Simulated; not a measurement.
Crystal: AgI.

```
CELL_PARAMETERS angstrom
0.00000 3.23650 3.23650
3.23650 0.00000 3.23650
3.23650 3.23650 0.00000
ATOMIC_POSITIONS crystal
I 0.75000 0.75000 0.75000
Ag 0.00000 0.00000 0.00000
```

Measurements of this composition are mostly on another form, of space group No. 229.

```yaml
Program: an electronic-structure code
Task: relaxation of cell and atoms
Functional: PBEsol
Dispersion: D4
Potentials_or_basis: all-electron LAPW, scalar-relativistic
Basis_error_allowed: 0.001 eV/atom
k_mesh: 7 × 7 × 7
Occupations: fermi-dirac, width 0.05 eV
Spin: no spin polarisation
```

At the start: volume 33.90 Å³/atom.

Task: Where does the relaxation end?

Result: Over 4 steps the energy falls by 5.5 meV/atom and the volume is 32.65 Å³/atom (-3.7 %); space group F-43m (No. 216, to 0.05 Å).

Step by step:
```tsv
step	energy change (eV)	largest force (eV/Å)	volume (Å³)
1	0.0000	0.0000	67.80
2	-0.0104	0.0000	64.69
3	-0.0109	0.0000	65.30
4	-0.0109	0.0000	65.30
```

Final structure:
```
CELL_PARAMETERS angstrom
0.00000 3.19609 3.19609
3.19609 0.00000 3.19609
3.19609 3.19609 0.00000
ATOMIC_POSITIONS crystal
I 0.75000 0.75000 0.75000
Ag 0.00000 0.00000 0.00000
```

The PBEsol+D4 cell relaxation behind this (2 atoms in its input) took 34 s of wall time on one thread of Arm Neoverse V2, with a peak memory of 0.31 GiB. Command: `dft run input.yaml --threads 1 --pin off --max-ram 3072MiB --backend cpu --events-out ev --progress --plain --runs-dir out`. The host was shared with other jobs. The program was a development build.
